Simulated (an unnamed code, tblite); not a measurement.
# LaBi₂ClO₄ with GFN2-xTB from a Python script

These are simulated results from tblite 0.8.0, not measurements. The cell began as a database structure and was relaxed with r2SCAN+rVV10 in plane waves (unnamed code). It may be hypothetical. All runs are without spin polarisation.

The symmetry is P4/mmm (No. 123, tetragonal); conventional cell a = 3.939 Å, c = 9.047 Å, 17.55 Å³ an atom. Around La lie 8 O at 2.49 Å; around Bi lie 4 O at 2.24 Å and 4 Cl at 3.39 Å; around Cl lie 8 Bi at 3.39 Å and 8 O at 3.59 Å; around O lie 2 Bi at 2.24 Å and 2 La at 2.49 Å and 2 Cl at 3.59 Å.

tblite solves periodic systems at the zone centre alone, so the script builds a cluster of 3×3×1 conventional cells (72 atoms), which folds in a coarse mesh of k points.

Input script:

```python
import json
from ase import Atoms
from ase.build import make_supercell
from ase.units import Bohr, GPa, Hartree
from tblite.interface import Calculator

atoms = Atoms(['La', 'Bi', 'Bi', 'Cl', 'O', 'O', 'O', 'O'],
              cell=[[3.93925795, 0.0, 0.0], [0.0, 3.93925795, 0.0], [0.0, 0.0, 9.04683496]],
              scaled_positions=[[0.0, 0.0, 0.0], [0.5, 0.5, 0.28590584], [0.5, 0.5, 0.71409416], [0.0, 0.0, 0.5], [0.0, 0.5, 0.167788119], [0.0, 0.5, 0.832211881], [0.5, 0.0, 0.167788119], [0.5, 0.0, 0.832211881]],
              pbc=True)
cluster = make_supercell(atoms, [[3, 0, 0], [0, 3, 0], [0, 0, 1]])
calc = Calculator('GFN2-xTB', cluster.numbers, cluster.positions / Bohr, lattice=cluster.cell[:] / Bohr, periodic=cluster.pbc)
calc.set('temperature', 0.02 / Hartree)
calc.set('max-iter', 150)
res = calc.singlepoint()
levels = res.get('orbital-energies') * Hartree
nv = round(res.get('orbital-occupations').sum() / 2)
cells = len(cluster) // len(atoms)
out = {'energy_per_cell': res.get('energy') * Hartree / cells, 'homo': levels[nv - 1], 'lumo': levels[nv],
       'stress': (-res.get('virial') * Hartree / cluster.get_volume() / GPa).tolist(), 'charges': res.get('charges')[:len(atoms)].tolist(), 'electrons': 2 * nv / cells}
json.dump(out, open('results.json', 'w'))
for key, value in out.items():
    print(key, value)
```

Command: `python run.py`.

The log:

```
------------------------------------------------------------
  cycle        total energy    energy error   density error
------------------------------------------------------------
      1     -234.5526222586  -2.3471724E+02   7.3306719E-01
      2     -243.1034644910  -8.5508422E+00   4.0406872E-01
      3     -243.2839574441  -1.8049295E-01   3.8892066E-01
      4     -243.4932564262  -2.0929898E-01   1.1025342E-01
      5     -243.6673698821  -1.7411346E-01   6.5613248E-02
      6     -243.6923472768  -2.4977395E-02   2.6837616E-02
      7     -243.7109936069  -1.8646330E-02   6.6672738E-03
      8     -243.7105668682   4.2673871E-04   6.3871152E-03
      9     -243.7117590988  -1.1922306E-03   8.6505897E-04
     10     -243.7117677022  -8.6033970E-06   5.9374497E-04
     11     -243.7117726865  -4.9843270E-06   3.3723528E-04
     12     -243.7117742849  -1.5983997E-06   2.7751181E-04
     13     -243.7117742898  -4.8768527E-09   2.8834056E-04
     14     -243.7117743914  -1.0156961E-07   5.0283523E-05
     15     -243.7117744818  -9.0395304E-08   2.4524996E-05
     16     -243.7117745032  -2.1432328E-08   9.4839819E-06
------------------------------------------------------------

energy_per_cell -736.8594638544283
homo -12.291308672874722
lumo -11.352603666541164
stress [[0.4871549911960695, 5.783643230850449e-07, 7.541824237623448e-06], [5.78364323107776e-07, 0.4871549911961434, 7.54180899230747e-06], [7.541824237548919e-06, 7.541808992218052e-06, 3.13965266801474]]
charges [0.7720005970368348, 1.0988005928418427, 1.0988032925872326, -0.7459252282302429, -0.5559153687006833, -0.55591530466429, -0.5559153687002103, -0.5559153046638523]
electrons 44.0
```

The cycle table is in hartree for the whole cluster, and the lines after it are in eV (the energy for one cell). The printed stress is in GPa and positive in compression, and the pressure is its mean diagonal.

GFN2-xTB gives a gap of 0.94 eV. On the same cell, plane-wave PBE (unnamed code, 6×6×4 k points and the special points) gives a gap of 1.27 eV and r2SCAN a gap of 1.66 eV; on shared hosts these took about 12 and 27 core-seconds on the 8-atom cell. Spin-orbit coupling, left out in all these runs, can cut or reorder the gap by tenths of an eV, up to about 1 eV with Pb or Bi. xTB was fitted to molecules, so gaps, charges and pressures of solids can be far off, and the gap also depends on the size of the cluster.

The same script was run on cells scaled at fixed shape and fractional coordinates:

```tsv
volume (Å³/atom)	energy (meV/atom)	pressure (GPa, positive in compression)	gap (eV)
15.44	96.0	13.88	0.86
16.50	27.7	7.08	0.97
17.55	0.0	1.37	0.94
18.60	6.2	-3.01	0.88
19.65	37.3	-6.08	0.82
```

A Birch-Murnaghan fit puts the minimum at 17.87 Å³/atom, 1.8 % above the given cell, with a bulk modulus of 78.4 GPa at fixed shape.

xTB was fitted mostly to molecules, and a small cluster samples few k points, so gaps, pressures and kinks along a curve can be far from a solid's.

Spin-orbit coupling is left out; in compounds of Pb, Bi, Tl or Hg it can lower a gap by up to about 1 eV, split its edges or invert the bands.
